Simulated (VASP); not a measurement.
# HfS₂, G0W0 on PBE: which settings are enough?

HfS₂, P-3m1 (no. 164), 3 atoms in the cell. PBE, GW; PAW potentials Hf_sv_GW, S_GW (PBE set). VASP 6.6.1.

Wanted: quasiparticle gap at the zone centre within 0.1 eV; correction of the gap between the band edges on the mesh within 0.1 eV.

GW scheme: G0W0; Iterations: 1.

Correction of the gap between the band edges on the mesh: the quasiparticle gap less the starting one, each between the band edges on the mesh, wherever they lie.

POSCAR:
```
HfS2
1.0
    3.6396641800      0.0000000000      0.0000000000
   -1.8198320900      3.1520416411      0.0000000000
    0.0000000000      0.0000000000      6.0555624700
Hf S
1 2
Direct
    0.0000000000      0.0000000000      0.0000000000
    0.3333333333      0.6666666667      0.2360479500
    0.6666666667      0.3333333333      0.7639520500
```

The series start from Grid for exchange (PRECFOCK): Normal; Response cutoff (eV): 100; Band count (at most all that the basis holds): filled + 1.5 x plane waves under ENCUTGW; Orbital cutoff (eV): 350; k mesh: 4 4 2; Frequency points: 96; Groups of k points: 1. Each series keeps the choices made before it, and each single choice may use up half of a tolerance. Times cover all steps of a run.

## Grid for exchange (PRECFOCK)

| Grid for exchange (PRECFOCK) | Quasiparticle gap at the zone centre (eV) | Correction of the gap between the band edges on the mesh (eV) | Time (s) |
|---|---|---|---|
| Normal | 3.02 | 0.85 | 95 |
| Fast | 3.02 | 0.85 | 54 |
| Low | 3.02 | 0.85 | 54 |

Chosen: Low, the fastest of those that stay within half of the tolerance.

## Response cutoff (eV)

| Response cutoff (eV) | Quasiparticle gap at the zone centre (eV) | Correction of the gap between the band edges on the mesh (eV) | Time (s) |
|---|---|---|---|
| 50 | 2.87 | 0.69 | 25 |
| 100 | 3.02 | 0.85 | 54 |
| 150 | 3.12 | 0.95 | 85 |
| 200 (reference) | 3.16 | 0.99 | 215 |

Chosen: 150, the loosest value from which every tighter one stays within half of the tolerance.

## Band count (at most all that the basis holds)

| Band count (at most all that the basis holds) | Quasiparticle gap at the zone centre (eV) | Correction of the gap between the band edges on the mesh (eV) |
|---|---|---|
| filled + 0.15 x plane waves under ENCUTGW | 3.13 | 0.89 |
| filled + 0.4 x plane waves under ENCUTGW | 3.12 | 0.92 |
| filled + 0.8 x plane waves under ENCUTGW | 3.13 | 0.95 |
| filled + 1.5 x plane waves under ENCUTGW | 3.12 | 0.95 |
| filled + 2.0 x plane waves under ENCUTGW (reference) | 3.11 | 0.95 |

Chosen: filled + 0.4 x plane waves under ENCUTGW.

## Orbital cutoff (eV)

| Orbital cutoff (eV) | Quasiparticle gap at the zone centre (eV) | Correction of the gap between the band edges on the mesh (eV) | Time (s) |
|---|---|---|---|
| 300 | 3.12 | 0.92 | 29 |
| 350 | 3.12 | 0.92 | 36 |
| 500 (reference) | 3.12 | 0.92 | 53 |

Chosen: 300.

## k mesh

| k mesh | Quasiparticle gap at the zone centre (eV) | Correction of the gap between the band edges on the mesh (eV) | Time (s) |
|---|---|---|---|
| 2 2 1 | 2.61 | 0.63 | 8.1 |
| 4 4 2 (reference) | 3.12 | 0.92 | 29 |

Chosen: 4 4 2; the next looser run is off by more than half of the tolerance, so convergence isn't shown beyond this value.

## Frequency points

| Frequency points | Quasiparticle gap at the zone centre (eV) | Correction of the gap between the band edges on the mesh (eV) | Time (s) |
|---|---|---|---|
| 32 | 3.16 | 0.96 | 24 |
| 48 | 3.17 | 0.97 | 25 |
| 64 | 3.13 | 0.93 | 26 |
| 96 | 3.12 | 0.92 | 29 |
| 144 (reference) | 3.11 | 0.92 | 30 |

Chosen: 64.

## Groups of k points

| Groups of k points | Quasiparticle gap at the zone centre (eV) | Correction of the gap between the band edges on the mesh (eV) | Time (s) |
|---|---|---|---|
| 1 | 3.13 | 0.93 | 26 |
| 4 | 3.13 | 0.93 | 26 |

Chosen: 1; no other choice that stays within half of the tolerance saves 30 % of the time.

Also changed on the way: bands in all (NBANDS): 124.

A joint check of all choices isn't shown.

## The input

INCAR.step1:
```
PREC     = Accurate       # precision mode
ENCUT    = 300            # plane-wave cutoff, eV
ISMEAR   = 0              # smearing method
SIGMA    = 0.05           # smearing width, eV
LASPH    = T              # aspherical terms in the spheres
LREAL    = F              # projectors in reciprocal space
GGA      = PE             # functional
ALGO     = Normal         # electronic algorithm
EDIFF    = 1E-8           # SCF threshold, eV
NELM     = 150            # most SCF steps
LWAVE    = T              # write WAVECAR
LCHARG   = F              # write CHGCAR
```

INCAR.step2, as INCAR.step1 but for:
```
- ALGO = Normal
- NELM = 150
+ ALGO = Exact
+ NELM = 1
+ ISTART = 1
+ NBANDS = 124
+ LOPTICS = T
```

INCAR.step3, as INCAR.step2 but for:
```
- ALGO = Exact
- NELM = 1
- EDIFF = 1E-8
- LWAVE = T
- LOPTICS = T
+ ALGO = EVGW0
+ NBANDSGW = 16
+ ENCUTGW = 150
+ NOMEGA = 64
+ PRECFOCK = Low
+ LWAVE = F
+ NELMGW = 1
+ OMEGAMAX = 20
```

KPOINTS:
```
k-points
0
Gamma
  4 4 2
```

Commands (each step's output is kept before the next begins):
```
cat potpaw_PBE.64/Hf_sv_GW/POTCAR potpaw_PBE.64/S_GW/POTCAR > POTCAR
cp INCAR.step1 INCAR
mpirun -np 4 vasp_std > vasp.out
cp INCAR.step2 INCAR
mpirun -np 4 vasp_std > vasp.out
cp INCAR.step3 INCAR
mpirun -np 4 vasp_std > vasp.out
```

Limits: spin-orbit coupling is left out, which changes the gap somewhat with Hf; the sum over empty states is short: their number is 0.4 times that of the plane waves under the response cutoff.

The chosen input took VASP 6.6.1 26 s on 4 cores (Intel Xeon 6975P-C (Granite Rapids)), a shared host.

## An input that fails: NOMEGA = 3

It runs to its end, but against the unchanged starting input it is off by 0.58 eV in the quasiparticle gap at the zone centre, 0.46 eV in the correction of the gap between the band edges on the mesh.

Frequency points: 96 becomes 3.

Changes against the starting input:
```
(step 3)
- NOMEGA = 96
+ NOMEGA = 3
```
